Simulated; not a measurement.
# How much do the gradients of Mg₃P₂O₈ depend on the method?

Cell: a refined structure from the COD, ions relaxed with PBE at fixed cell.

Space group P2_1/c (No. 14); a = 5.0710, b = 8.2820, c = 8.8316 Å, β = 120.93°.

| site | Wyckoff | site symmetry | x | y | z |
| --- | --- | --- | --- | --- | --- |
| Mg1 | 4e | 1 | 0.4893 | 0.1428 | 0.3922 |
| Mg5 | 2b | -1 | 0.5000 | 0.0000 | 0.0000 |
| P | 4e | 1 | 0.8387 | 0.1948 | 0.8019 |
| O11 | 4e | 1 | 0.7662 | 0.1449 | 0.9455 |
| O15 | 4e | 1 | 0.1878 | 0.1979 | 0.8764 |
| O19 | 4e | 1 | 0.6847 | 0.3644 | 0.7405 |
| O23 | 4e | 1 | 0.6919 | 0.0745 | 0.6451 |

One atom of each set is listed.

First run. Level of theory: DFT, PBE, plane waves and PAW, scalar-relativistic, 420 eV cutoff, Γ-centred 5×3×3 k-points, Fermi–Dirac smearing 0.02 eV.

```csv
site,V_zz (10²¹ V/m²),η
Mg1,1.49,0.10
Mg5,-1.14,0.21
P,-1.08,0.42
O11,8.78,0.18
O15,9.06,0.45
O19,8.95,0.27
O23,8.94,0.43
```

Second run. The same atoms and settings, except that the functional is r2SCAN and the cutoff is 500 eV.

**Question.** What does the second run give?

**Answer.** 

```
site   V_zz     η  change of V_zz
 Mg1   1.46  0.07           -0.03
 Mg5  -1.15  0.20           -0.01
   P  -1.14  0.42           -0.06
 O11   8.90  0.17           +0.12
 O15   9.13  0.44           +0.07
 O19   9.14  0.24           +0.19
 O23   9.03  0.40           +0.09
```

The largest change of V_zz is on O19, from 8.95 to 9.14. In per cent, |V_zz| changes by -2 to +1 on Mg, +6 on P, +1 to +2 on O (all sites that start above 0.5).

For the second run: The largest force is 0.5 eV/Å, so the atoms aren't at the calculated equilibrium and relaxing them would move these values.

Run times: of two timed runs behind this (inputs of 26 atoms), the shorter took 1.9 min of wall time and the longer 2.6 min, on one thread of Arm Neoverse V2. Launch command: `dft run input.yaml --threads 1 --pin off --max-ram 3072MiB --backend cpu --events-out ev --progress --plain --runs-dir out`. The hosts were shared with other jobs. The program was a development build.
